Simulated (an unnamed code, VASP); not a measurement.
This is a calculation of HfO2 for VASP 6.6.1.

The input INCAR:

```
SYSTEM = HfO2
PREC     = Accurate       ! precision mode
ENCUT    = 520            ! plane-wave cutoff, eV
EDIFF    = 1E-7           ! SCF threshold, eV
ISMEAR   = -1             ! smearing method
SIGMA    = 0.05           ! smearing width, eV
LREAL    = .False.        ! projectors in reciprocal space
LASPH    = .True.         ! aspherical terms in the spheres
NELM     = 100            ! most SCF steps
ALGO     = Normal         ! electronic algorithm
ISIF     = 2              ! what is computed and relaxed
LWAVE    = .False.        ! write WAVECAR
LCHARG   = .False.        ! write CHGCAR
GGA      = PE             ! functional
NBANDS   = 56             ! bands
```

Contents of KPOINTS:

```
regular mesh
0
Gamma
  5 8 4
  0 0 0
```

POSCAR

```
HfO2
1.0
    5.6295138456      0.0000000000      0.0000000000
    0.0000000000      3.3774651491      0.0000000000
    0.0000000000      0.0000000000      6.5905968561
Hf O
4 8
Direct
    0.7486820000      0.7500000000      0.6078710000
    0.2513180000      0.2500000000      0.3921290000
    0.2486820000      0.7500000000      0.8921290000
    0.7513180000      0.2500000000      0.1078710000
    0.6394990000      0.2500000000      0.4234000000
    0.3605010000      0.7500000000      0.5766000000
    0.1394990000      0.2500000000      0.0766000000
    0.8605010000      0.7500000000      0.9234000000
    0.5207940000      0.2500000000      0.8414530000
    0.4792060000      0.7500000000      0.1585470000
    0.0207940000      0.2500000000      0.6585470000
    0.9792060000      0.7500000000      0.3414530000
```

Potentials or basis: VASP PAW PBE potentials, release 64 (Hf_pv, O).

Command:

```sh
$ cat potpaw_PBE.64/Hf_pv/POTCAR potpaw_PBE.64/O/POTCAR > POTCAR
$ mpirun -np 1 vasp_std > vasp.out
```

Q: Translate it to the unnamed code. Potentials there: unnamed-code PAW.

A: As run (the cutoff follows the program's own potentials):

Contents of input.yaml:

```yaml
crystal:
  lattice:
    - [5.6295138456, 0.0, 0.0]
    - [0.0, 3.3774651491, 0.0]
    - [0.0, 0.0, 6.5905968561]
  atoms:
    - { symbol: Hf, position: [0.748682, 0.75, 0.607871] }
    - { symbol: Hf, position: [0.251318, 0.25, 0.392129] }
    - { symbol: Hf, position: [0.248682, 0.75, 0.892129] }
    - { symbol: Hf, position: [0.751318, 0.25, 0.107871] }
    - { symbol: O, position: [0.639499, 0.25, 0.4234] }
    - { symbol: O, position: [0.360501, 0.75, 0.5766] }
    - { symbol: O, position: [0.139499, 0.25, 0.0766] }
    - { symbol: O, position: [0.860501, 0.75, 0.9234] }
    - { symbol: O, position: [0.520794, 0.25, 0.841453] }
    - { symbol: O, position: [0.479206, 0.75, 0.158547] }
    - { symbol: O, position: [0.020794, 0.25, 0.658547] }
    - { symbol: O, position: [0.979206, 0.75, 0.341453] }
hamiltonian:
  xc: pbe
  pseudopotentials: { kind: paw }
kpoints:
  mp_grid: { grid: [5, 8, 4] }
scf:
  occupations: { method: fermi_dirac, width: 0.05 }
output:
  forces: true
  stress: true
  eigenvalues: true
```

Potentials or basis: unnamed-code PAW.

Launch:

```console
$ dft run input.yaml --threads 4 --pin off --max-ram 11264MiB --backend cpu --events-out ev --progress --plain --runs-dir out
```

Both were run:

|  | VASP | unnamed code | unnamed code less VASP |
| --- | --- | --- | --- |
| gap on the k mesh at the Fermi level (eV) | 3.32 | 3.37 | +0.053 |
| least direct gap on the mesh (eV) | 3.32 | 3.37 | +0.053 |
| pressure (GPa) | -10.3 | -6.9 | +3.37 |
| largest component of the traceless stress (GPa) | 0.25 | 0.23 | -0.021 |
| rms of the force components (eV/Å) | 0.109 | 0.078 | -0.0312 |

Atom by atom the forces differ by 0.032 eV/Å (rms over components). The two sets of potentials don't hold the same shells in valence.

Caveats: spin-orbit coupling is left out, which moves the levels of the heavy elements; an odd mesh through Γ misses points on the zone boundary, where band edges often lie (VASP); odd divisions of the mesh miss points on the zone boundary, where band edges often lie, so the gap on the mesh can be too wide (unnamed code); the pressure holds a Pulay correction of +0.9 GPa for the finite cutoff (unnamed code).

Cost of the runs:

- unnamed code: 11 s of wall time on 4 threads of an Arm Neoverse V1, started by `dft run input.yaml --threads 4 --pin off --max-ram 11264MiB --backend cpu --events-out ev --progress --plain --runs-dir out`.

Each run was timed once on a host shared with other jobs, which can slow it. A time includes anything else that the run computed. The unnamed code was a development build.
